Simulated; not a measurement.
**MgBr$_{2}$ (P-3m1): gap, valleys and masses**

```xyz
3
Lattice="3.8188 0.0000 0.0000 -1.9094 3.3071 0.0000 0.0000 0.0000 6.5976" Properties=species:S:1:pos:R:3 pbc="T T T"
Mg    0.0000    0.0000    0.0000
Br    0.0000    2.2048    1.5033
Br    1.9094    1.1024    5.0943
```

Level of theory, where no other is named: PBEsol, all-electron LAPW, scalar-relativistic. k mesh 8×8×4, fixed occupations, basis error target 1 meV/atom. The cell was relaxed by PAW under this functional, which moved its volume by +6 % from the database entry's.

Extrema are searched on a 10×10×6 mesh and refined by Newton steps; masses come from band slopes 0.005 Å⁻¹ away, 1/m* = (1/ħ²) d²E/dk², negative for holes (the finite step makes the lightest masses up to about 3 % heavy). k is in units of the reciprocal vectors.

Question: Where are the band edges, and is the gap direct?

Answer: The valence maximum lies at Gamma (0.000, 0.000, 0.000) and the conduction minimum at Gamma (0.000, 0.000, 0.000), so the Kohn-Sham gap of 4.417 eV is direct.

Question: What are the electron masses at the edge?

Answer: The principal masses are 0.27, 0.27, 0.346 mₑ. One valley has a density-of-states mass (m₁m₂m₃)^(1/3) = 0.293; the direction-averaged conductivity mass 3/Σ(1/mᵢ) is 0.291 mₑ.

Question: Several bands lie at or near the hole edge, or its surface isn't an ellipsoid. What are the masses by direction?

Answer: 

```
direction  branch from the edge  its level at the point (eV from the edge)   m*/mₑ
        x                     1                                      0.000   -6.41
        x                     2                                      0.000  -0.334
        x                     3                                     -0.043    3.25
        y                     1                                      0.000   -6.42
        y                     2                                      0.000  -0.334
        y                     3                                     -0.043    3.25
        z                     1                                      0.000   -8.86
        z                     2                                      0.000   -8.86
        z                     3                                     -0.043  -0.375
      x+y                     1                                      0.000   -6.41
      x+y                     2                                      0.000  -0.334
      x+y                     3                                     -0.043    3.25
      x+z                     1                                      0.000   -7.44
      x+z                     2                                      0.000  -0.646
      x+z                     3                                     -0.043  -0.845
      y+z                     1                                      0.000   -7.67
      y+z                     2                                      0.000  -0.644
      y+z                     3                                     -0.043  -0.845
    x+y+z                     1                                      0.000   -6.93
    x+y+z                     2                                      0.000  -0.494
    x+y+z                     3                                     -0.043   -1.46
```

Question: Along the Cartesian direction y the conduction slope is 0.1413 eV·Å one step out. What is it four steps out, and what does that say?

Answer: 0.5633 eV·Å, 3.988 times the first; a parabola would give 4, so the band is nearly parabolic here.

Question: What electronic dielectric constant and refractive index follow from the same bands (independent particles)?

Answer: ε∞ = (3.81, 3.81, 3.63), so n ≈ √ε∞ = 1.94 (mean over directions) well under the gap and the normal reflectivity is ((n − 1)/(n + 1))² = 0.102. Local fields, left out here, lower ε∞ by several per cent.

Question: What gap does PAW give in the same cell?

Answer: 4.415 eV, -2 meV from the LAPW value.

Question: Cells strained by ±0.5 % (all lengths, zz alone, equal engineering shears γ in yz, zx, xy; ions relaxed) give deformation potentials. How do the edge levels move, in eV per unit strain against the centre of the top valence set?

Answer: 

```tsv
point	k	side	bands	level (eV)	d/dlnV	d/dε_zz	d/dγ	split/ε_zz	split/γ
Gamma	0.00 0.00 0.00	valence	2	0.000	0.00	0.00	0.00*	0.00	3.56
Gamma	0.00 0.00 0.00	conduction	1	4.417	-0.62	0.51	-0.01*	–	–
A	0.00 0.00 -0.50	valence	2	-0.045	0.28	0.62	-0.01	0.00	4.68
A	0.00 0.00 -0.50	conduction	1	5.488	-3.29	-2.67	-0.01	–	–
M	-0.50 0.00 0.00	valence	1	-0.402	1.13	-0.41	3.05	–	–
M	-0.50 0.00 0.00	conduction	1	5.469	-0.31	-0.15	4.70	–	–
M	-0.50 0.50 0.00	valence	1	-0.402	1.13	-0.41	-3.08	–	–
M	-0.50 0.50 0.00	conduction	1	5.469	-0.31	-0.15	-3.73	–	–
M	0.00 -0.50 0.00	valence	1	-0.402	1.13	-0.41	0.00	–	–
M	0.00 -0.50 0.00	conduction	1	5.469	-0.31	-0.15	-1.01	–	–
L	-0.50 0.00 -0.50	conduction	1	5.356	0.35	0.12	0.68	–	–
L	-0.50 0.50 0.50	conduction	1	5.356	0.35	0.12	-1.90	–	–
L	0.00 -0.50 0.50	conduction	1	5.356	0.35	0.12	1.18	–	–
```

Sets with another level within 0.15 eV are left out, since it mixes in under strain; the reference set stays in any case. Entries marked * vanish by symmetry to first order; what they show is the residue of the finite step. These cells use a basis error target of 0.5 meV/atom.

Known limits: no spin-orbit coupling on heavy atoms; semilocal gaps are low, and what follows the gap (onsets, screening, light masses) shifts with it; no dispersion correction, so the spacing and stiffness between layers or molecules are poor; without spin-orbit coupling, bands that meet at the valence top are not the light and heavy holes of experiment; the k mesh misses the point K, so gaps read on it can be too wide; the frozen-core PAW files of the compared runs were fitted under PBE, their cores solved anew for this functional.

Timing: 10 timed runs behind this (inputs of 3 atoms) took 1.4 to 67 s of wall time each (median 19 s), on 2 threads of Intel Xeon Platinum 8488C (Sapphire Rapids). Among them: PBEsol band structure, 38 s. Launch command: `dft run input.yaml --threads 2 --pin off --max-ram 6144MiB --backend cpu --events-out ev --progress --plain --runs-dir out`. The hosts were shared, so the times are rough. The program was a development build.
